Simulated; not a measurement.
## Ti3Hg: levels along high-symmetry lines

```xyz
4
Lattice="4.1654 0.0000 0.0000 0.0000 4.1654 0.0000 0.0000 0.0000 4.1654" Properties=species:S:1:pos:R:3 pbc="T T T"
Ti    0.0000    2.0827    2.0827
Ti    2.0827    0.0000    2.0827
Ti    2.0827    2.0827    0.0000
Hg    0.0000    0.0000    0.0000
```

Atoms are numbered in the order listed.

The cell is COD entry 1522698, as deposited and not checked against the literature; nothing was relaxed.

Spin–orbit coupling is left out, though it moves levels of the heavy atoms by tenths of an eV or more.

These are results of an electronic-structure code, DFT, PBE, all-electron LAPW, scalar-relativistic, not measurements.

Numerical set-up: a Γ-centred 9×9×9 k mesh, Fermi–Dirac smearing of 0.03 eV, basis error target 0.5 meV/atom, no spin polarisation.

Points in fractions of the reciprocal vectors of this cell: Γ (0, 0, 0), X (0, 0.5, 0), M (0.5, 0.5, 0), R (0.5, 0.5, 0.5). The path joins them by straight lines in the order Γ–X–M–Γ–R–X–R–M; legs that retrace an earlier one aren't tabulated. Energies are in eV from the Fermi level.

Question: List the levels at X between -8 and 1.5 eV.

Answer: -7.51, -7.46, -7.36, -7.30 (×2), -5.96, -4.25, -1.63, -0.91 (×2), -0.59, 0.58, 0.69 (×2), 0.89.

Question: List the levels at Γ between -8 and 1.5 eV.

Answer: -7.93, -7.67 (×2), -7.41 (×3), -2.83, -0.59 (×3), -0.38 (×2).

Question: List the levels at M between -8 and 1.5 eV.

Answer: -7.54, -7.37, -7.29 (×2), -7.00, -5.25, -2.84 (×2), -1.23, -1.02, -0.37, -0.15 (×2), 0.93 (×2), 1.47.

Question: What is the band gap?

Answer: none: bands cross the Fermi level, a metal.

Run time: the run behind this (4 atoms in its input) needed 32 s on one thread (processor not recorded). The program was a development build.
